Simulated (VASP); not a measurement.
# CdS (Greenockite) (P6_3mc) in VASP: settings compared

One crystal, CdS (Greenockite), is run at these levels: AM05, LDA, PBE; tasks: relaxation of cell and atoms.

Everything below comes from runs of VASP 6.6.1. Logs are shortened: lines on timing, memory, paths and dates and some standing lists are left out, and cuts for length are marked.

### 1 Starting point

The structure is hexagonal, space group P6_3mc (No. 186). The conventional cell has a = 4.150 Å, b = 4.150 Å, c = 6.737 Å, α = 90.00°, β = 90.00°, γ = 120.00°. Cd (site symmetry 3m) is surrounded by 4 S at 2.53 to 2.54 Å. S (site symmetry 3m) is surrounded by 4 Cd at 2.53 to 2.54 Å.

### 2 Relaxation of cell and atoms, AM05

The input, INCAR:

```
SYSTEM = CdS
ALGO     = Normal         ! electronic algorithm
EDIFF    = 1E-6           ! SCF threshold, eV
EDIFFG   = -0.01          ! ionic threshold
ENCUT    = 600            ! plane-wave cutoff, eV
GGA      = AM             ! functional
IBRION   = 2              ! ionic algorithm
ISIF     = 3              ! what is computed and relaxed
ISMEAR   = 0              ! smearing method
LASPH    = .True.         ! aspherical terms in the spheres
LCHARG   = .False.        ! write CHGCAR
LREAL    = .False.        ! projectors in reciprocal space
LWAVE    = .False.        ! write WAVECAR
NELM     = 80             ! most SCF steps
NSW      = 90             ! ionic steps
PREC     = Accurate       ! precision mode
SIGMA    = 0.03           ! smearing width, eV
```

The input, KPOINTS:

```
k-points
0
Gamma
  9 9 4
  0 0 0
```

The input, POSCAR:

```
CdS
1.0
    4.1500000000      0.0000000000      0.0000000000
   -2.0750000000      3.5940054257      0.0000000000
    0.0000000000      0.0000000000      6.7370000000
Cd S
2 2
Direct
    0.3333333333      0.6666666667      0.0000000000
    0.6666666667      0.3333333333      0.5000000000
    0.3333333333      0.6666666667      0.3750000000
    0.6666666667      0.3333333333      0.8750000000
```

Potentials or basis: VASP PAW PBE potentials, release 64 (Cd, S).

The run is started by

```sh
$ cat potpaw_PBE.64/Cd/POTCAR potpaw_PBE.64/S/POTCAR > POTCAR
$ mpirun -np 1 vasp_std > vasp.out
```

OUTCAR:

```text
SYSTEM = CdS
   EDIFF = 1E-6
   EDIFFG = -0.01
   ENCUT = 600
   GGA = AM
   IBRION = 2
   ISIF = 3
   ISMEAR = 0
   LASPH = .True.
   LREAL = .False.
   NELM = 80
   NSW = 90
   PREC = Accurate

 ion  position               nearest neighbor table
   1  0.333  0.667  0.000-   3 2.53   4 2.54   4 2.54   4 2.54
   2  0.667  0.333  0.500-   4 2.53   3 2.54   3 2.54   3 2.54
   3  0.333  0.667  0.375-   1 2.53   2 2.54   2 2.54   2 2.54
   4  0.667  0.333  0.875-   2 2.53   1 2.54   1 2.54   1 2.54

  LATTYP: Found a hexagonal cell.
 ALAT       =     4.1500000000
 C/A-ratio  =     1.6233734940

  Lattice vectors:

 A1 = (   4.1500000000,   0.0000000000,   0.0000000000)
 A2 = (  -2.0750000000,   3.5940054257,   0.0000000000)
 A3 = (   0.0000000000,   0.0000000000,   6.7370000000)

Analysis of symmetry for initial positions (statically):
=====================================================================
 Subroutine PRICEL returns:
 Original cell was already a primitive cell.

 Routine SETGRP: Setting up the symmetry group for a
 hexagonal supercell.

 Subroutine GETGRP returns: Found 12 space group operations
 (whereof  6 operations were pure point group operations)
 out of a pool of 24 trial point group operations.

The static configuration has the point symmetry C_3v.
 The point group associated with its full space group is C_6v.

Analysis of symmetry for dynamics (positions and initial velocities):
=====================================================================
 Subroutine PRICEL returns:
 Original cell was already a primitive cell.

 Routine SETGRP: Setting up the symmetry group for a
 hexagonal supercell.

 Subroutine GETGRP returns: Found 12 space group operations
 (whereof  6 operations were pure point group operations)
 out of a pool of 24 trial point group operations.

The dynamic configuration has the point symmetry C_3v.
 The point group associated with its full space group is C_6v.

 Subroutine INISYM returns: Found 12 space group operations
 (whereof  6 operations are pure point group operations),
 and found     1 'primitive' translations

----------------------------------------------------------------------------------------

                                     Primitive cell

  volume of cell :     100.4832

  direct lattice vectors                    reciprocal lattice vectors
     4.150000000  0.000000000  0.000000000     0.240963855  0.139120547  0.000000000
    -2.075000000  3.594005426  0.000000000     0.000000000  0.278241094  0.000000000
     0.000000000  0.000000000  6.737000000     0.000000000  0.000000000  0.148434021

  length of vectors
     4.150000000  4.150000000  6.737000000     0.278241094  0.278241094  0.148434021

  position of ions in fractional coordinates (direct lattice)
     0.333333333  0.666666667  0.000000000
     0.666666667  0.333333333  0.500000000
     0.333333333  0.666666667  0.375000000
     0.666666667  0.333333333  0.875000000

  ion indices of the primitive-cell ions
   primitive index   ion index
                 1           1
                 2           2
                 3           3
                 4           4

----------------------------------------------------------------------------------------

 KPOINTS: k-points

Automatic generation of k-mesh.
 Grid dimensions read from file:
 generate k-points for:    9    9    4

 Generating k-lattice:

  Cartesian coordinates                     Fractional coordinates (reciprocal lattice)
     0.026773762  0.015457839  0.000000000     0.111111111  0.000000000  0.000000000
     0.000000000  0.030915677  0.000000000     0.000000000  0.111111111  0.000000000
     0.000000000  0.000000000  0.037108505     0.000000000  0.000000000  0.250000000

  Length of vectors
     0.030915677  0.030915677  0.037108505

  Shift w.r.t. Gamma in fractional coordinates (k-lattice)
     0.000000000  0.000000000  0.000000000

 Subroutine IBZKPT returns following result:
 ===========================================

 Found     36 irreducible k-points:

 Following reciprocal coordinates:
            Coordinates               Weight
  0.000000  0.000000  0.000000      1.000000
  0.111111 -0.000000  0.000000      6.000000
  0.222222 -0.000000  0.000000      6.000000
  0.333333 -0.000000  0.000000      6.000000
  0.444444 -0.000000  0.000000      6.000000
  0.111111  0.111111  0.000000      6.000000
[... 16 lines left out ...]
  0.333333  0.222222  0.250000     24.000000
  0.333333  0.333333  0.250000      4.000000
 [... further k-points ...]
   k-points           NKPTS =     36   k-points in BZ     NKDIM =     36   number of bands    NBANDS=     22
   number of dos      NEDOS =    301   number of ions     NIONS =      4
   total plane-waves  NPLWV =  69984
   dimension x,y,z NGX =    36 NGY =   36 NGZ =   54
   dimension x,y,z NGXF=    72 NGYF=   72 NGZF=  108
   ions per type =               2   2
   NGX,Y,Z   is equivalent  to a cutoff of  14.42, 14.42, 13.33 a.u.
   NGXF,Y,Z  is equivalent  to a cutoff of  28.84, 28.84, 26.65 a.u.
 SYSTEM =  CdS
   PREC   = accura    normal or accurate (medium, high low for compatibility)
   ISTART =      0    job   : 0-new  1-cont  2-samecut
   ICHARG =      2    charge: 1-file 2-atom 10-const
   ISPIN  =      1    spin polarized calculation?
   LNONCOLLINEAR =      F non collinear calculations
   LSORBIT =      F    spin-orbit coupling
   LASPH  =      T    aspherical Exc in radial PAW
   ENCUT  =  600.0 eV  44.10 Ry    6.64 a.u.   8.29  8.29 13.46*2*pi/ulx,y,z
   NELM   =     80;   NELMIN=  2; NELMDL= -5     # of ELM steps
   EDIFF  = 0.1E-05   stopping-criterion for ELM
   LREAL  =      F    real-space projection
   EDIFFG = -.1E-01   stopping-criterion for IOM
   NSW    =     90    number of steps for IOM
   IBRION =      2    ionic relax: 0-MD 1-quasi-New 2-CG
   NFREE  =      1    steps in history (QN), initial steepest desc. (CG)
   ISIF   =      3    stress and relaxation
   ISYM   =      2    0-nonsym 1-usesym 2-fastsym
   POTIM  = 0.5000    time-step for ionic-motion
   TEBEG  =    0.0;   TEEND  =   0.0 temperature during run
   PSTRESS=    0.0 pullay stress
   NELECT =      36.0000    total number of electrons
   NUPDOWN=      -1.0000    fix difference up-down
   EMIN   =  10.00;   EMAX   =-10.00  energy-range for DOS
   EFERMI =   0.00;   METHOD = LEGACY
   ISMEAR =     0;   SIGMA  =   0.03  broadening in eV -4-tet -1-fermi 0-gaus
   EFERMI_NEDOS =   21; number of points for ismear=-14 and -15
   IALGO  =     38    algorithm
   IMIX   =      4    mixing-type and parameters
     AMIX     =   0.40;   BMIX     =  1.00
     AMIX_MAG =   1.60;   BMIX_MAG =  1.00
  volume/ion in A,a.u.               =      25.12       169.52
  Fermi-wavevector in a.u.,A,eV,Ry     =   1.162727  2.197236 18.394190  1.351935
  Thomas-Fermi vector in A             =   2.299285
   LORBIT       =      0    0 simple, 1 ext, 2 COOP (PROOUT), +10 PAW based schemes
   GGA     = AM    functional components
   LHFCALC =     F    Hartree Fock is set to
   AEXX    =    0.0000 exact exchange contribution
   IVDW    =     0    specifies the selected vdW correction
   LEPSILON=     F    determine dielectric tensor
   LRPA    =     F    only Hartree local field effects (RPA)
 conjugate gradient relaxation of ions
 non-spin polarized calculation
 Gauss-broadening in eV      SIGMA  =   0.03
  energy-cutoff  :      600.00
  volume of cell :      100.48
 maximum number of plane-waves:      3378
 NGX is ok and might be reduce to    36
   NGX = 17   NGY = 17   NGZ = 27

--------------------------------------- Ionic step        1  -------------------------------------------

 number of electron      36.0000008 magnetization

 Free energy of the ion-electron system (eV)
  ---------------------------------------------------
  ext. energy  EPLUGINS =         0.00000000
  ---------------------------------------------------
  free energy    TOTEN  =       -12.70127598 eV

  energy without entropy =      -12.70127598  energy(sigma->0) =      -12.70127598

------------------------ aborting loop because EDIFF is reached ----------------------------------------

  FORCE on cell =-STRESS in cart. coord.  units (eV):
  Direction    XX          YY          ZZ          XY          YZ          ZX
  --------------------------------------------------------------------------------------
  -------------------------------------------------------------------------------------
  Total       -0.1596078     -0.1596078      0.2122756      0.0000000      0.0000000      0.0000000
  in kB       -2.5449033     -2.5449033      3.3846772      0.0000000      0.0000000      0.0000000
  external PRESSURE =      -0.5683764 kB  Pullay stress =       0.0000000 kB

 VOLUME and BASIS-vectors are now :
 -----------------------------------------------------------------------------
  energy-cutoff  :      600.00
  volume of cell :      100.48
      direct lattice vectors                 reciprocal lattice vectors
     4.150000000  0.000000000  0.000000000     0.240963855  0.139120547  0.000000000
    -2.075000000  3.594005426  0.000000000     0.000000000  0.278241094  0.000000000
     0.000000000  0.000000000  6.737000000     0.000000000  0.000000000  0.148434021

 POSITION                                       TOTAL-FORCE (eV/Angst)
 -----------------------------------------------------------------------------------
     -0.00000      2.39600      0.00000         0.000000     -0.000000     -0.066808
      2.07500      1.19800      3.36850        -0.000000     -0.000000     -0.066808
     -0.00000      2.39600      2.52637         0.000000     -0.000000      0.066808
      2.07500      1.19800      5.89487        -0.000000      0.000000      0.066808
 -----------------------------------------------------------------------------------
    total drift:                               -0.000000      0.000000     -0.000673

  FREE ENERGIE OF THE ION-ELECTRON SYSTEM (eV)
  ---------------------------------------------------
  free  energy   TOTEN  =       -12.7012759786 eV

  energy  without entropy=      -12.7012759786  energy(sigma->0) =      -12.70127598

--------------------------------------- Ionic step        2  -------------------------------------------

 number of electron      36.0000006 magnetization

 Free energy of the ion-electron system (eV)
  ---------------------------------------------------
  ext. energy  EPLUGINS =         0.00000000
  ---------------------------------------------------
  free energy    TOTEN  =       -12.70222559 eV

  energy without entropy =      -12.70222559  energy(sigma->0) =      -12.70222559

 E-fermi :   1.3654     XC(G=0):  -9.1263

 val. band max:        1.1891624303   @ k =   0.0000   0.0000   0.0000
 cond. band min:       2.3707240241   @ k =   0.0000   0.0000   0.0000
 fundamental gap:      1.1815615938
 Fermi energy:         1.3654390927

 k-point     1 :       0.0000    0.0000    0.0000
  band No.  band energies     occupation
      1     -11.0933      2.00000
      2     -10.6666      2.00000
      3      -6.5022      2.00000
      4      -6.4937      2.00000
      5      -6.4937      2.00000
      6      -6.4108      2.00000
[... 14 lines left out ...]
     21       7.6219      0.00000
     22       7.6219      0.00000
[... 552 lines left out ...]
  band No.  band energies     occupation
      1     -10.5714      2.00000
      2     -10.5714      2.00000
      3      -6.3922      2.00000
      4      -6.2863      2.00000
      5      -6.2863      2.00000
      6      -6.2150      2.00000
[... 14 lines left out ...]
     21       6.2916      0.00000
     22       7.9196      0.00000

 [... further k-points ...]

------------------------ aborting loop because EDIFF is reached ----------------------------------------

  FORCE on cell =-STRESS in cart. coord.  units (eV):
  Direction    XX          YY          ZZ          XY          YZ          ZX
  --------------------------------------------------------------------------------------
  -------------------------------------------------------------------------------------
  Total        0.0333981      0.0333981     -0.0207467      0.0000000      0.0000000      0.0000000
  in kB        0.5332142      0.5332142     -0.3312291      0.0000000      0.0000000      0.0000000
  external PRESSURE =       0.2450664 kB  Pullay stress =       0.0000000 kB

 VOLUME and BASIS-vectors are now :
 -----------------------------------------------------------------------------
  energy-cutoff  :      600.00
  volume of cell :      100.35
      direct lattice vectors                 reciprocal lattice vectors
     4.142011351  0.000000000  0.000000000     0.241428600  0.139388867  0.000000000
    -2.071005675  3.587087052  0.000000000     0.000000000  0.278777734  0.000000000
     0.000000000  0.000000000  6.754247962     0.000000000  0.000000000  0.148054973

 POSITION                                       TOTAL-FORCE (eV/Angst)
 -----------------------------------------------------------------------------------
     -0.00000      2.39139      6.75102         0.000000     -0.000000     -0.004833
      2.07101      1.19570      3.37389         0.000000      0.000000     -0.004833
     -0.00000      2.39139      2.53607        -0.000000     -0.000000      0.004833
      2.07101      1.19570      5.91320         0.000000      0.000000      0.004833
 -----------------------------------------------------------------------------------
    total drift:                               -0.000000      0.000000      0.000849

  FREE ENERGIE OF THE ION-ELECTRON SYSTEM (eV)
  ---------------------------------------------------
  free  energy   TOTEN  =       -12.7022255879 eV

  energy  without entropy=      -12.7022255879  energy(sigma->0) =      -12.70222559

 reached required accuracy - stopping structural energy minimisation
```

Wall time 64 s (1 thread of Intel Xeon 6975P-C (Granite Rapids), shared host); peak memory 0.31 GiB.

Results:

- Free energy: -12.7022 eV
- Relaxed volume: 25.09 Å³/atom
- Relaxed cell: a = 4.142 Å, b = 4.142 Å, c = 6.754 Å, α = 90.00°, β = 90.00°, γ = 120.00°
- Space group after relaxing (to 0.05 Å): P6_3mc (No. 186)
- Energy gained by relaxing: 0.2 meV/atom
- Ionic steps: 2
- Pressure after relaxing: 0.0 GPa
- Largest force after relaxing: 0.005 eV/Å
- Band gap on the k mesh: 1.18 eV, direct

Forces in eV/Å, atoms in the order of the input:
```
Cd   0.000  0.000 -0.005
Cd   0.000  0.000 -0.005
S    0.000  0.000  0.005
S    0.000  0.000  0.005
```

Stress tensor (GPa, compression positive):
```
 0.05  0.00  0.00
 0.00  0.05  0.00
 0.00  0.00 -0.03
```

Step by step:
| step | energy change (eV) | largest force (eV/Å) | pressure (GPa) | volume (Å³) |
| --- | --- | --- | --- | --- |
| 1 | 0.0000 | 0.0668 | -0.06 | 100.48 |
| 2 | -0.0009 | 0.0048 | 0.02 | 100.35 |

Final structure:
```
Cd S
1.0
     4.14201    0.00000    0.00000
    -2.07101    3.58709    0.00000
     0.00000    0.00000    6.75425
Cd S
2 2
Direct
  0.33333 0.66667 0.99952
  0.66667 0.33333 0.49952
  0.33333 0.66667 0.37548
  0.66667 0.33333 0.87548
```

Caveat: the PAW data sets were made with another functional, which shifts forces and pressure a little.

### 3 Relaxation of cell and atoms, AM05

INCAR, as its differences from that of step 2:

```diff
@@ -2,4 +2,4 @@
 ALGO     = Normal         ! electronic algorithm
-EDIFF    = 1E-6           ! SCF threshold, eV
-EDIFFG   = -0.01          ! ionic threshold
+EDIFF    = 1E-7           ! SCF threshold, eV
+EDIFFG   = -0.005         ! ionic threshold
 ENCUT    = 600            ! plane-wave cutoff, eV
```

KPOINTS is that of step 2.

The input, POSCAR:

```
CdS                                     
1.0
    4.1420113505      0.0000000000      0.0000000000
   -2.0710056753      3.5870870523      0.0000000000
    0.0000000000      0.0000000000      6.7542479625
  Cd              S             
     2     2
Direct
     0.3333333332999970    0.6666666667000030    0.9995215957018896
     0.6666666667000030    0.3333333332999970    0.4995215957018895
     0.3333333332999970    0.6666666667000030    0.3754784042981105
     0.6666666667000030    0.3333333332999970    0.8754784042981104
```

Potentials or basis: VASP PAW PBE potentials, release 64 (Cd, S).

The run is started by

```sh
$ cat potpaw_PBE.64/Cd/POTCAR potpaw_PBE.64/S/POTCAR > POTCAR
$ mpirun -np 1 vasp_std > vasp.out
```

Run time: 2.1 min. Hardware: 1 thread of Intel Xeon 6975P-C (Granite Rapids), shared host; peak memory 0.31 GiB.

Results (log left out):

- Free energy: -12.7022 eV
- Energy gained by relaxing: 0.0 meV/atom
- Ionic steps: 5
- Pressure after relaxing: 0.0 GPa
- Band gap on the k mesh: 1.19 eV, direct

Forces on the atoms (eV/Å):
```
Cd   0.000  0.000 -0.002
Cd   0.000  0.000 -0.002
S    0.000  0.000  0.002
S    0.000  0.000  0.002
```

Final structure:
```
Cd S
1.0
     4.14483    0.00000    0.00000
    -2.07241    3.58953    0.00000
     0.00000    0.00000    6.74442
Cd S
2 2
Direct
  0.33333 0.66667 0.99925
  0.66667 0.33333 0.49925
  0.33333 0.66667 0.37575
  0.66667 0.33333 0.87575
```

Levels at points of the mesh, in eV from the valence-band top:
```
           k point  band 14  band 15  band 16  band 17  band 18  band 19  band 20  band 21  band 22
(0.00, 0.00, 0.00)    -0.75    -0.75    -0.04     0.00     0.00     1.19     2.74     6.43     6.43
(0.00, 0.00, 0.50)    -2.47    -0.39    -0.39    -0.39    -0.39     2.82     2.82     6.16     6.16
```

Caveat: the PAW data sets were made with another functional, which shifts forces and pressure a little.

(Continued in part 2 of 2.)
